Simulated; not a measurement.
Crystal: YNi2P2.

```
CELL_PARAMETERS angstrom
-1.92950 1.92950 4.66600
1.92950 -1.92950 4.66600
1.92950 1.92950 -4.66600
ATOMIC_POSITIONS crystal
Y 0.00000 0.00000 0.00000
Ni 0.25000 0.75000 0.50000
Ni 0.75000 0.25000 0.50000
P 0.62500 0.62500 0.00000
P 0.37500 0.37500 0.00000
```

Below is the output of the program for this cell. Logs are shortened: lines on timing, memory, paths and dates and some standing lists are left out, and cuts for length are marked.

```text
Warning: RAYON_NUM_THREADS=2 ignored (pool sized by the plan → 2); use --threads N
Engine: dft, aarch64-unknown-linux-gnu
Pseudopotentials: kind: paw
Pseudopotential: Y, paw, valence charge 11, recommended cutoff 420 eV (normal), Y.paw
Pseudopotential: Ni, paw, valence charge 18, recommended cutoff 420 eV (normal), Ni.paw
Pseudopotential: P, paw, valence charge 5, recommended cutoff 420 eV (normal), P.paw
Functional definition: SPW92
  exchange = slater_x
  correlation = pw_c
Crystal: 5 atoms, lattice volume = 69.486 Å³
Basis set: ecut = 420 eV, 1355 PW (Γ)
Bands: 36, of which v1, the nominal top of the filled ones, is band 29 counted from 1 (28 counted from 0)
Symmetry: 16 space group operations
Space group: I4/mmm (ITA 139), of the structure as read, at distance tolerance 4.1e-5 Å
Magnetic group: BNS 139.531 (UNI 1191), of the structure as read, at distance tolerance 4.1e-5 Å
k-points: 40 of 343
Non-local potential: Y, projectors of the file, l = 0: 3, l = 1: 2, l = 2: 2, l = 3: 1
Non-local potential: Ni, projectors of the file, l = 0: 3, l = 1: 2, l = 2: 3, l = 3: 1
Non-local potential: P, projectors of the file, l = 0: 2, l = 1: 2, l = 2: 2
PAW form: soft (Blöchl's): semilocal exchange-correlation on the pseudo side does not see the compensation charge
PAW frozen core: Y, regenerated for the run's functional, and the local potential with it (the file was generated under x = pbe(κ = 0.804, μ = 0.2195149727645171), c = pbe(β = 0.06672455060314922))
[... 129 lines left out ...]
  E_xc         = -476.148632
  E_vxc        = -556.219623  (∫ρ·V_xc dr)
  E_paw        = -6935.180893  (= ΣΔE_a)
  E_vpaw       = -1132.024502  (= ΣTr[D̂ρ^β])
  E_aug_tail   = 0.000817  (compensation charges beyond the density's cutoff)
  E_ewald      = -6312.741707
  E_core_change = 1.432530  (= ΣΔE_core)
  E_smearing   = -0.011492  (= −TS)
  E_closure    = 0.000000  (closes the sum)
  Σ components = -16749.973198   (vs F -16749.973198, Δ=0.00e0)
--- Forces (eV/Å), atoms counted from 1 ---
  atom   1  Y     -0.00000000     0.00000000     0.00000000
  atom   2  Ni     0.00000000    -0.00000000     0.00000000
  atom   3  Ni     0.00000000    -0.00000000     0.00000000
  atom   4  P     -0.00000000    -0.00000000    -0.00040799
  atom   5  P      0.00000000     0.00000000     0.00040799
  max |Σ_I F_I| component: 5.20e-17 eV/Å
--- Stress (GPa, compression-positive) ---
        9.987306       0.000000      -0.000000
        0.000000       9.987306      -0.000000
       -0.000000      -0.000000       9.989603
  P = ⅓ Tr σ = 9.9881 GPa (99.881 kbar)
--- Band table (eV; the first three rows and the last of 80) ---
  k-point 0 ↑: bands = ["-86.0466", "-86.0358", "-46.9514", "-46.9386", "-46.9078", "-46.9078", "-46.8462", "-46.8462", "-25.0503", "-5.2857", "-5.1845", "-5.1845", "2.1946", "6.6052", "8.5244", "11.7637", "11.7637", "12.8481", "12.8481", "12.8773", "13.0164", "14.3387", "14.4373", "14.8898", "14.8898", "14.9590", "15.4079", "15.8685", "17.1333", "17.1333", "19.5211", "20.5608", "20.6641", "20.9965", "21.1718", "22.7132"]
  k-point 1 ↑: bands = ["-86.0456", "-86.0368", "-46.9501", "-46.9398", "-46.9092", "-46.8951", "-46.8592", "-46.8451", "-25.0434", "-5.2707", "-5.2682", "-5.2332", "2.5952", "6.5110", "8.8272", "11.0650", "11.7740", "11.9893", "12.8556", "13.0710", "13.4012", "14.2559", "14.3523", "14.7258", "14.7469", "14.7558", "15.2538", "16.0614", "16.1552", "18.2546", "20.1575", "20.2477", "20.8798", "21.8801", "22.3173", "22.7649"]
  k-point 2 ↑: bands = ["-86.0434", "-86.0391", "-46.9474", "-46.9424", "-46.9122", "-46.8883", "-46.8666", "-46.8426", "-25.0281", "-5.3977", "-5.3412", "-5.2400", "3.3268", "6.4159", "9.0477", "10.6282", "10.7923", "11.8589", "13.0051", "13.2625", "13.6076", "13.8471", "14.1213", "14.4857", "14.5108", "14.6191", "15.0614", "15.9602", "16.1715", "19.9529", "20.1010", "20.4906", "20.5972", "20.8627", "21.2143", "22.7021"]
  k-point 39 ↓: bands = ["-86.0461", "-86.0363", "-46.9508", "-46.9392", "-46.9049", "-46.9048", "-46.8494", "-46.8492", "-25.0455", "-5.3416", "-5.2601", "-5.1759", "3.4333", "4.4863", "10.2363", "11.7368", "11.8030", "11.9388", "12.1728", "13.0000", "13.0707", "13.6554", "14.5232", "14.9413", "15.0941", "15.9446", "15.9732", "17.3272", "18.0687", "18.9325", "19.0252", "19.1401", "19.2525", "20.4234", "20.7465", "20.8436"]
--- Relaxed structure (5 steps of the walk, 5 accepted, 1 SCFs on fresh bases) ---
  F+E_penalty+E_count = -16749.97319850 eV   max|allowed force component| = 4.080e-4 eV/Å   (the final SCF, on the basis selected at the relaxed cell)
  cell:  # Å, volume = 63.2385 Å³
    - [-1.8651966770602724, 1.8651966770602724, 4.544355383032109]
    - [1.8651966770602724, -1.8651966770602724, 4.544355383032109]
    - [1.8651966770602724, 1.8651966770602724, -4.544355383032109]
  atoms:
    - { symbol: Y, position: [2.695401886161991e-19, 2.695401886161998e-19, 7.4136013140100465e-34] }
    - { symbol: Ni, position: [0.25, 0.75, 0.5] }
    - { symbol: Ni, position: [0.75, 0.25, 0.5] }
    - { symbol: P, position: [0.6225760021514541, 0.6225760021514541, -1.8570861912910327e-34] }
    - { symbol: P, position: [0.377423997848546, 0.377423997848546, -1.6285829082492102e-34] }
```

Question: Write the input and the command behind it.

Answer: Relaxation of cell and atoms with LDA, collinear spin, ferromagnetic start. The files as run (others can give the same):

input.yaml
```yaml
crystal:
  lattice:
    - [-1.9295, 1.9295, 4.666]
    - [1.9295, -1.9295, 4.666]
    - [1.9295, 1.9295, -4.666]
  atoms:
    - { symbol: "Y", position: [0.0, 0.0, 0.0] }
    - { symbol: Ni, position: [0.25, 0.75, 0.5], spin: 1.0 }
    - { symbol: Ni, position: [0.75, 0.25, 0.5], spin: 1.0 }
    - { symbol: P, position: [0.625, 0.625, 0.0] }
    - { symbol: P, position: [0.375, 0.375, 0.0] }
hamiltonian:
  xc: lda
  pseudopotentials: { kind: paw }
magnetization:
  spin_polarized: true
kpoints:
  mp_grid: { grid: [7, 7, 7] }
scf:
  occupations: { method: fermi_dirac, width: 0.05 }
output:
  forces: true
  stress: true
  eigenvalues: true
  write_density: true
  write_potential: true
  elf: true
  volumetric_format: npy
relax:
  f_tol: 0.01
  max_steps: 40
  cell: { stress_tol: 0.05, p_target: 10.0 }
```

Potentials or basis: built-in PAW.
Run with:
```bash
$ dft run input.yaml --threads 2 --pin off --max-ram 5632MiB --backend cpu --events-out ev --progress --plain --runs-dir out
```

Caveat: the plane-wave basis is chosen anew once the cell has moved, so the energies of steps on either side of that aren't comparable; the PAW data sets come from PBE, with cores solved anew for the run's functional, which leaves a small shift of forces and pressure; the starting moments weren't kept.

The LDA cell relaxation behind this (5 atoms in its input) took 69 s on 2 threads of Arm Neoverse V1, with a peak memory of 0.5 GiB. The host was shared, and the program was a development build.
